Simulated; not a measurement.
# CaWO4 (I4_1/a): compression over a wide range

An exercise on one series of results from a longer session: the logs are not shown, and one member is left open.

Computed with an electronic-structure code (DFT r²SCAN, scalar-relativistic, plane waves, PAW, unless a step's input says otherwise).

## The system as given

Symmetry: I4_1/a, No. 88, tetragonal system. The conventional cell has a = 5.242 Å, b = 5.242 Å, c = 11.334 Å, α = 90.00°, β = 90.00°, γ = 90.00°. Ca (site symmetry -4) has 8 O at 2.44 to 2.47 Å as nearest neighbours. Around W (site symmetry -4) lie 4 O at 1.79 Å. O (site symmetry 1) is surrounded by 1 W at 1.79 Å and 2 Ca at 2.44 to 2.47 Å.

Structure file:

```
Ca W O
1.0
     3.70546   -5.66699   -0.04796
     3.70546    5.66699   -0.04796
    -3.65685    0.00000    3.75471
Ca W O
2 2 8
Direct
  0.62500 0.37500 0.75000
  0.37500 0.62500 0.25000
  0.12496 0.87504 0.75000
  0.87504 0.12496 0.25000
  0.94252 0.36460 0.16223
  0.63540 0.05748 0.33777
  0.05748 0.63540 0.83777
  0.36460 0.94252 0.66223
  0.28028 0.20237 0.14494
  0.79763 0.71972 0.35506
  0.71972 0.79763 0.85506
  0.20237 0.28028 0.64494
```

This cell comes from an earlier session at r²SCAN: 12.975 Å³/atom at 0.09 GPa, on a 4×4×6 mesh.

The first run:

input.yaml

```yaml
crystal:
  lattice:
    - [3.6553759985, -5.5903976816, -0.0473163064]
    - [3.6553759985, 5.5903976816, -0.0473163064]
    - [-3.6074225894, 0.0, 3.7039670295]
  atoms:
    - { symbol: Ca, position: [0.6249980722, 0.3750019278, 0.75] }
    - { symbol: Ca, position: [0.3750019278, 0.6249980722, 0.25] }
    - { symbol: W, position: [0.12496472, 0.87503528, 0.75] }
    - { symbol: W, position: [0.87503528, 0.12496472, 0.25] }
    - { symbol: O, position: [0.9425221716, 0.3646011183, 0.1622277456] }
    - { symbol: O, position: [0.6353988817, 0.0574778284, 0.3377722544] }
    - { symbol: O, position: [0.0574778284, 0.6353988817, 0.8377722544] }
    - { symbol: O, position: [0.3646011183, 0.9425221716, 0.6622277456] }
    - { symbol: O, position: [0.2802822147, 0.2023743669, 0.1449350662] }
    - { symbol: O, position: [0.7976256331, 0.7197177853, 0.3550649338] }
    - { symbol: O, position: [0.7197177853, 0.7976256331, 0.8550649338] }
    - { symbol: O, position: [0.2023743669, 0.2802822147, 0.6449350662] }
basis:
  ecutwfc: 500
  ecutrho_ratio: 4
kpoints:
  mp_grid: { grid: [6, 6, 6] }
hamiltonian:
  xc: r2scan
scf:
  occupations: { method: gaussian, width: 0.05 }
output:
  forces: true
  stress: true
  eigenvalues: true
relax:
  f_tol: 0.01
  max_steps: 40
  cell: { stress_tol: 0.1, fix: [volume] }
```

Launch:

```
$ dft run input.yaml --threads 8 --pin off --max-ram 22528MiB --backend cpu --events-out ev --progress --plain --runs-dir out
```

Steps of the session up to this table: Volume × 0.96; Volume × 1.04; Volume × 0.92; Volume × 0.88; Volume × 0.84; Volume × 0.8.

One of the session's tables, all rows but one given; the rest of the session is left out.

| volume (Å³/atom) | energy above the lowest (meV/atom) | pressure (GPa) | gap on the mesh (eV) |
| --- | --- | --- | --- |
| 10.380 | 210.1 | 31.8 | 4.38 |
| 10.899 | 123.1 | 22.2 | 4.49 |
| 11.418 | 63.8 | 14.7 | 4.53 |
| 11.937 | 26.3 | 8.7 | 4.56 |
| 12.456 | ? | ? | ? |
| 12.975 | 0.0 | 0.1 | 4.60 |
| 13.494 | 4.8 | -2.9 | 4.63 |

Q: Estimate the row for volume (Å³/atom) = 12.456 from the others.

Worked estimate for «energy above the lowest (meV/atom)». A straight line through the neighbours (11.937, 26.3) and (12.975, 0.0) gives 26.3 + (0.0 − 26.3) × (12.456 − 11.937) / (12.975 − 11.937) = 13.2; a parabola fitted to 4 rows on both sides gives 6.1.

The run gave: energy above the lowest (meV/atom): 6.2; pressure (GPa): 3.9; gap on the mesh (eV): 4.58. In «energy above the lowest (meV/atom)» the line misses by +7.0 and the parabola by -0.1.

To keep in mind: Other structures may be lower in enthalpy at these pressures.

Run times: 7 of the runs behind this (r2SCAN fixed-volume relaxation; inputs of 12 atoms) took 26 to 44 s of wall time each (median 32 s), on 8 threads of AMD EPYC 7R13 (Zen 3). The hosts were shared, so the times are rough. The program was a development build.
